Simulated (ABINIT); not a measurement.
# BeSe (F-43m) in ABINIT: settings compared

One crystal, BeSe, is run at these levels: PBE, PBE+D3; tasks: equation of state.

Everything below comes from runs of ABINIT 10.8.3 (patched build). Logs are shortened: lines on timing, memory, paths and dates and some standing lists are left out, and cuts for length are marked. The log counts tension as positive stress, the text compression.

## (1) The crystal as given

Symmetry: F-43m, No. 216, cubic system. The conventional cell has a = 5.070 Å, b = 5.070 Å, c = 5.070 Å, α = 90.00°, β = 90.00°, γ = 90.00°. Around Se (site symmetry -43m) lie 4 Be at 2.20 Å. Be (site symmetry -43m) has 4 Se at 2.20 Å as nearest neighbours.

## (2) Equation of state, PBE

run.abi reads:

```
# Datasets: one volume each
ndtset 7
getwfk -1
scalecart1 3*0.9795861087
scalecart2 3*0.9864848297
scalecart3 3*0.9932883884
scalecart4 3*1.0000000000
scalecart5 3*1.0066227096
scalecart6 3*1.0131594038
scalecart7 3*1.0196128224

# Pseudopotentials
pp_dirpath "./"
pseudos "Se.GGA_PBE-JTH.xml, Be.GGA_PBE-JTH.xml"

# Structure
acell 6.7747274576 6.7747274576 6.7747274576
rprim
     0.0000000000     0.7071067812     0.7071067812
     0.7071067812     0.0000000000     0.7071067812
     0.7071067812     0.7071067812     0.0000000000
ntypat 2
znucl 34 4
natom 2
typat 1 2
xred
     0.7500000000     0.7500000000     0.7500000000
     0.0000000000     0.0000000000     0.0000000000

# Plane-wave basis
ecut 517.016339 eV
pawecutdg 38.0
pawxcdev 0

# k points
kptopt 1
ngkpt 9 9 9
nshiftk 1
shiftk 0.0 0.0 0.0

# Exchange and correlation
ixc 11

# Bands and occupations
nband 9
occopt 3
tsmear 0.05 eV

# SCF cycle
nstep 100
tolvrs 1.0e-9

# Output
iomode 3
prtwf 1
prtden 0
prteig 0
prtebands 0
enunit 2
```

Potentials or basis: JTH PAW PBE v2.0.

Started as:

```bash
$ abinit run.abi > log 2>&1
```

run.abo:

```text
.Version 10.8.3 of ABINIT
 DATASET    1 : space group F-4 3 m (#216); Bravais cF (face-center cubic)
================================================================================
 Values of the parameters that define the memory need for DATASET  1.
     intxc =       0    ionmov =       0      iscf =      17    lmnmax =       8
     lnmax =       4     mgfft =      30  mpssoang =       2    mqgrid =    3001
     natom =       2  nloc_mem =       2    nspden =       1   nspinor =       1
    nsppol =       1      nsym =      24    n1xccc =       1    ntypat =       2
    occopt =       3   xclevel =       2
       mpw =         836          nfft =       27000          nkpt =          35
 PAW method is used; the additional fine FFT grid is defined by:
   mgfftf=        40    nfftf =     64000
================================================================================
================================================================================
[... 71 lines left out ...]
 DATASET    7 : space group F-4 3 m (#216); Bravais cF (face-center cubic)
================================================================================
 Values of the parameters that define the memory need for DATASET  7.
     intxc =       0    ionmov =       0      iscf =      17    lmnmax =       8
     lnmax =       4     mgfft =      30  mpssoang =       2    mqgrid =    3001
     natom =       2  nloc_mem =       2    nspden =       1   nspinor =       1
    nsppol =       1      nsym =      24    n1xccc =       1    ntypat =       2
    occopt =       3   xclevel =       2
       mpw =         944          nfft =       27000          nkpt =          35
 PAW method is used; the additional fine FFT grid is defined by:
   mgfftf=        40    nfftf =     64000
================================================================================
================================================================================

--------------------------------------------------------------------------------
------------- Echo of variables that govern the present computation ------------
--------------------------------------------------------------------------------
 -outvars: echo values of preprocessed input variables --------
            acell      6.7747274576E+00  6.7747274576E+00  6.7747274576E+00 Bohr
              amu      7.89600000E+01  9.01218200E+00
             ecut      1.90000000E+01 Hartree
           enunit           2
           getwfk          -1
              ixc          11
           jdtset        1    2    3    4    5    6    7
         kptrlatt        9    0    0      0    9    0      0    0    9
          kptrlen1     5.97278602E+01
          kptrlen2     6.01484928E+01
          kptrlen3     6.05633231E+01
          kptrlen4     6.09725471E+01
          kptrlen5     6.13763506E+01
          kptrlen6     6.17749095E+01
          kptrlen7     6.21683909E+01
            natom           2
            nband           9
           ndtset           7
            ngfft          30      30      30
          ngfftdg          40      40      40
             nkpt          35
            nstep         100
             nsym          24
           ntypat           2
           occopt           3
        pawecutdg      3.80000000E+01 Hartree
         pawxcdev           0
           prtden           0
        prtebands           0
           prteig           0
            rprim1     0.0000000000E+00  6.9267198023E-01  6.9267198023E-01
                       6.9267198023E-01  0.0000000000E+00  6.9267198023E-01
                       6.9267198023E-01  6.9267198023E-01  0.0000000000E+00
            rprim2     0.0000000000E+00  6.9755011263E-01  6.9755011263E-01
                       6.9755011263E-01  0.0000000000E+00  6.9755011263E-01
                       6.9755011263E-01  6.9755011263E-01  0.0000000000E+00
            rprim3     0.0000000000E+00  7.0236095512E-01  7.0236095512E-01
                       7.0236095512E-01  0.0000000000E+00  7.0236095512E-01
                       7.0236095512E-01  7.0236095512E-01  0.0000000000E+00
            rprim4     0.0000000000E+00  7.0710678120E-01  7.0710678120E-01
                       7.0710678120E-01  0.0000000000E+00  7.0710678120E-01
                       7.0710678120E-01  7.0710678120E-01  0.0000000000E+00
            rprim5     0.0000000000E+00  7.1178974407E-01  7.1178974407E-01
                       7.1178974407E-01  0.0000000000E+00  7.1178974407E-01
                       7.1178974407E-01  7.1178974407E-01  0.0000000000E+00
            rprim6     0.0000000000E+00  7.1641188486E-01  7.1641188486E-01
                       7.1641188486E-01  0.0000000000E+00  7.1641188486E-01
                       7.1641188486E-01  7.1641188486E-01  0.0000000000E+00
            rprim7     0.0000000000E+00  7.2097514092E-01  7.2097514092E-01
                       7.2097514092E-01  0.0000000000E+00  7.2097514092E-01
                       7.2097514092E-01  7.2097514092E-01  0.0000000000E+00
          spgroup         216
           tolvrs      1.00000000E-09
           tsmear      1.83746611E-03 Hartree
            typat      1  2
           useylm           1
           xangst1     3.7248761759E+00  3.7248761759E+00  3.7248761759E+00
                       0.0000000000E+00  0.0000000000E+00  0.0000000000E+00
           xangst2     3.7511085625E+00  3.7511085625E+00  3.7511085625E+00
                       0.0000000000E+00  0.0000000000E+00  0.0000000000E+00
           xangst3     3.7769790944E+00  3.7769790944E+00  3.7769790944E+00
                       0.0000000000E+00  0.0000000000E+00  0.0000000000E+00
           xangst4     3.8024999975E+00  3.8024999975E+00  3.8024999975E+00
                       0.0000000000E+00  0.0000000000E+00  0.0000000000E+00
           xangst5     3.8276828508E+00  3.8276828508E+00  3.8276828508E+00
                       0.0000000000E+00  0.0000000000E+00  0.0000000000E+00
           xangst6     3.8525386304E+00  3.8525386304E+00  3.8525386304E+00
                       0.0000000000E+00  0.0000000000E+00  0.0000000000E+00
           xangst7     3.8770777546E+00  3.8770777546E+00  3.8770777546E+00
                       0.0000000000E+00  0.0000000000E+00  0.0000000000E+00
            xcart1     7.0389958254E+00  7.0389958254E+00  7.0389958254E+00
                       0.0000000000E+00  0.0000000000E+00  0.0000000000E+00
            xcart2     7.0885678516E+00  7.0885678516E+00  7.0885678516E+00
                       0.0000000000E+00  0.0000000000E+00  0.0000000000E+00
            xcart3     7.1374560717E+00  7.1374560717E+00  7.1374560717E+00
                       0.0000000000E+00  0.0000000000E+00  0.0000000000E+00
            xcart4     7.1856835891E+00  7.1856835891E+00  7.1856835891E+00
                       0.0000000000E+00  0.0000000000E+00  0.0000000000E+00
            xcart5     7.2332722848E+00  7.2332722848E+00  7.2332722848E+00
                       0.0000000000E+00  0.0000000000E+00  0.0000000000E+00
            xcart6     7.2802429010E+00  7.2802429010E+00  7.2802429010E+00
                       0.0000000000E+00  0.0000000000E+00  0.0000000000E+00
            xcart7     7.3266151251E+00  7.3266151251E+00  7.3266151251E+00
                       0.0000000000E+00  0.0000000000E+00  0.0000000000E+00
             xred      7.5000000000E-01  7.5000000000E-01  7.5000000000E-01
                       0.0000000000E+00  0.0000000000E+00  0.0000000000E+00
            znucl       34.00000    4.00000

================================================================================

 chkinp: Checking input parameters for consistency, jdtset=   1.

 chkinp: Checking input parameters for consistency, jdtset=   2.

 chkinp: Checking input parameters for consistency, jdtset=   3.

 chkinp: Checking input parameters for consistency, jdtset=   4.
[... 34 lines left out ...]
 getcut : COMMENT -
  Note that boxcut > 2.2 ; recall that boxcut=Gcut(box)/Gcut(sphere) = 2
  is sufficient for exact treatment of convolution.
  Such a large boxcut is a waste : you could raise ecut
  e.g. ecut=   25.266635 Hartrees makes boxcut=2

 Fine grid specifications (used for densities):

 getcut: wavevector=  0.0000  0.0000  0.0000  ngfft=  40  40  40
         ecut(hartree)=     38.000   => boxcut(ratio)=   2.17204

--- Pseudopotential description ------------------------------------------------
- pspini: atom type   1  psp file is ./Se.GGA_PBE-JTH.xml
 Pseudopotential format is: paw10
 basis_size (lnmax)=  4 (lmn_size=  8), orbitals=   0   0   1   1
 Spheres core radius: rc_sph= 2.21132333
 Shapefunction is BESSEL type: shapef(r,l)=aa(1,l)*jl(q(1,l)*r)+aa(2,l)*jl(q(2,l)*r)
 Radius for shape functions =  2.00656599
 Compensation charge density is not taken into account in XC energy/potential

- pspini: atom type   2  psp file is ./Be.GGA_PBE-JTH.xml
 Pseudopotential format is: paw10
 basis_size (lnmax)=  4 (lmn_size=  8), orbitals=   0   0   1   1
 Spheres core radius: rc_sph= 1.60727588
 Shapefunction is SIN type: shapef(r)=[sin(pi*r/rshp)/(pi*r/rshp)]**2
 Radius for shape functions =  1.40108027
 Compensation charge density is not taken into account in XC energy/potential

   3.52033561E+02                                ecore*ucvol(ha*bohr**3)
--------------------------------------------------------------------------------

================================================================================

--- !BeginCycle
iteration_state: {dtset: 1, }
solver: {iscf: 17, nstep: 100, nline: 4, wfoptalg: 10, }
tolerances: {tolvrs: 1.00E-09, }
...

     iter   Etot(hartree)      deltaE(h)  residm     nres2
 ETOT  1  -23.661517307186    -2.366E+01 2.891E+01 2.671E+00
 ETOT  2  -24.404415558389    -7.429E-01 1.939E-02 8.292E-01
 ETOT  3  -24.401454582253     2.961E-03 6.177E-03 1.334E-01
 ETOT  4  -24.401101041057     3.535E-04 1.021E-04 8.032E-03
 ETOT  5  -24.401147511876    -4.647E-05 7.060E-05 8.409E-04
 ETOT  6  -24.401157618434    -1.011E-05 6.170E-06 1.244E-05
 ETOT  7  -24.401157757631    -1.392E-07 6.509E-06 4.022E-07
 ETOT  8  -24.401157766970    -9.339E-09 5.068E-07 6.877E-08
 ETOT  9  -24.401157767127    -1.568E-10 5.535E-07 3.604E-09
 ETOT 10  -24.401157767174    -4.709E-11 4.302E-08 2.806E-10
[... 1295 lines left out ...]
 Cartesian components of stress tensor (hartree/bohr^3)
  sigma(1 1)= -1.14110934E-05  sigma(3 2)=  0.00000000E+00
  sigma(2 2)= -1.14110934E-05  sigma(3 1)=  0.00000000E+00
  sigma(3 3)= -1.14110934E-05  sigma(2 1)=  0.00000000E+00

-Cartesian components of stress tensor (GPa)         [Pressure=  3.3573E-01 GPa]
- sigma(1 1)= -3.35725960E-01  sigma(3 2)=  0.00000000E+00
- sigma(2 2)= -3.35725960E-01  sigma(3 1)=  0.00000000E+00
- sigma(3 3)= -3.35725960E-01  sigma(2 1)=  0.00000000E+00

== END DATASET(S) ==============================================================
================================================================================

 -outvars: echo values of variables after computation  --------
            acell      6.7747274576E+00  6.7747274576E+00  6.7747274576E+00 Bohr
           etotal1    -2.4401157767E+01
           etotal2    -2.4402767404E+01
           etotal3    -2.4404033853E+01
           etotal4    -2.4404987638E+01
           etotal5    -2.4405655639E+01
           etotal6    -2.4406065915E+01
           etotal7    -2.4406235193E+01
            fcart1    -0.0000000000E+00 -0.0000000000E+00 -0.0000000000E+00
                      -0.0000000000E+00 -0.0000000000E+00 -0.0000000000E+00
            fcart2    -0.0000000000E+00 -0.0000000000E+00 -0.0000000000E+00
                      -0.0000000000E+00 -0.0000000000E+00 -0.0000000000E+00
            fcart3     7.0735423695E-30  3.7219503946E-47 -7.0735423695E-30
                      -7.0735423695E-30 -3.7219503946E-47  7.0735423695E-30
            fcart4     3.5130337503E-30  1.9268598132E-47 -3.5130337503E-30
                      -3.5130337503E-30 -1.9268598132E-47  3.5130337503E-30
            fcart5     8.7248025421E-31  8.7248025421E-31 -2.6174407626E-30
                      -8.7248025421E-31 -8.7248025421E-31  2.6174407626E-30
            fcart6    -0.0000000000E+00 -0.0000000000E+00 -0.0000000000E+00
                      -0.0000000000E+00 -0.0000000000E+00 -0.0000000000E+00
            fcart7     1.7227292915E-30 -3.4454585830E-30  5.1681878745E-30
                      -1.7227292915E-30  3.4454585830E-30 -5.1681878745E-30
            rprim1     0.0000000000E+00  6.9267198023E-01  6.9267198023E-01
[... 30 lines left out ...]
           strten6    -6.3641698031E-05 -6.3641698031E-05 -6.3641698031E-05
                       0.0000000000E+00  0.0000000000E+00  0.0000000000E+00
           strten7    -1.1411093444E-05 -1.1411093444E-05 -1.1411093444E-05
                       0.0000000000E+00  0.0000000000E+00  0.0000000000E+00
           xangst1     3.7248761759E+00  3.7248761759E+00  3.7248761759E+00
                       0.0000000000E+00  0.0000000000E+00  0.0000000000E+00
           xangst2     3.7511085625E+00  3.7511085625E+00  3.7511085625E+00
                       0.0000000000E+00  0.0000000000E+00  0.0000000000E+00
           xangst3     3.7769790944E+00  3.7769790944E+00  3.7769790944E+00
                       0.0000000000E+00  0.0000000000E+00  0.0000000000E+00
           xangst4     3.8024999975E+00  3.8024999975E+00  3.8024999975E+00
                       0.0000000000E+00  0.0000000000E+00  0.0000000000E+00
           xangst5     3.8276828508E+00  3.8276828508E+00  3.8276828508E+00
                       0.0000000000E+00  0.0000000000E+00  0.0000000000E+00
           xangst6     3.8525386304E+00  3.8525386304E+00  3.8525386304E+00
                       0.0000000000E+00  0.0000000000E+00  0.0000000000E+00
           xangst7     3.8770777546E+00  3.8770777546E+00  3.8770777546E+00
                       0.0000000000E+00  0.0000000000E+00  0.0000000000E+00
             xred      7.5000000000E-01  7.5000000000E-01  7.5000000000E-01
                       0.0000000000E+00  0.0000000000E+00  0.0000000000E+00
 Calculation completed.
```

Run time: 44 s. Hardware: 1 thread of Intel Xeon 6975P-C (Granite Rapids), shared host; peak memory 0.12 GiB.

Results:

```
Equilibrium volume : 17.36 Å³/atom (rough: see the caveat)
Bulk modulus       : 76 GPa (rough)
```

Energy against volume, from the lowest point:
```
volume (Å³/atom)  energy (meV/atom)
          15.313              69.08
          15.639              47.18
          15.965              29.95
          16.290              16.97
          16.616               7.89
          16.942               2.30
          17.268               0.00
```

Caveat: pressures at fixed basis lie under the slope of the energies; the minimum lies near or beyond the end of the volumes run.

## (3) Equation of state, PBE+D3

Changes to run.abi since step 2:

```diff
@@ -42,2 +42,3 @@
 ixc 11
+vdw_xc 6
```

Potentials or basis: JTH PAW PBE v2.0.

Started as:

```bash
$ abinit run.abi > log 2>&1
```

Run time: 56 s. Hardware: 1 thread of Intel Xeon 6975P-C (Granite Rapids), shared host; peak memory 0.13 GiB.

It converged, with:

```yaml
Equilibrium_volume: 16.96 Å³/atom
Bulk_modulus: 78 GPa
Pressure_derivative_of_the_bulk_modulus: 3.7
```

Energy against volume, from the lowest point:
| volume (Å³/atom) | energy (meV/atom) |
| --- | --- |
| 15.313 | 46.03 |
| 15.639 | 28.71 |
| 15.965 | 15.81 |
| 16.290 | 6.97 |
| 16.616 | 1.81 |
| 16.942 | 0.00 |
| 17.268 | 1.31 |

Caveat: pressures at fixed basis lie under the slope of the energies.
